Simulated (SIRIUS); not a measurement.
LiBr: equation of state with PBEsol

LiBr:

```
Br Li
1.0
     0.00000    2.75065    2.75065
     2.75065    0.00000    2.75065
     2.75065    2.75065    0.00000
Br Li
1 1
Direct
  0.50000 0.50000 0.50000
  0.00000 0.00000 0.00000
```

- Program: SIRIUS 7.10.0
- Task: equation of state
- Functional: PBEsol
- Potentials or basis: PseudoDojo 0.4.1 PBEsol standard (scalar relativistic)
- Cutoff: 1030 eV
- Density cutoff: 4119 eV
- k mesh: 8 × 8 × 8
- Occupations: fermi-dirac, width 0.05 eV
- Spin: no spin polarisation
- Libxc names: ["XC_GGA_X_PBE_SOL", "XC_GGA_C_PBE_SOL"]
- Radial cutoff for the potentials' integrals: 6.5 bohr

* Equilibrium volume: 19.79 Å³/atom
* Bulk modulus: 29 GPa
* Pressure derivative of the bulk modulus: 4.4

Energy against volume, from the lowest point:
```csv
volume (Å³/atom),energy (meV/atom)
19.563,0.08
19.979,0.00
20.395,1.42
20.812,4.17
21.228,8.12
21.644,13.13
22.060,19.10
```

All runs of the series together: 2.9 min on 1 thread of Arm Neoverse V1, on a shared host.
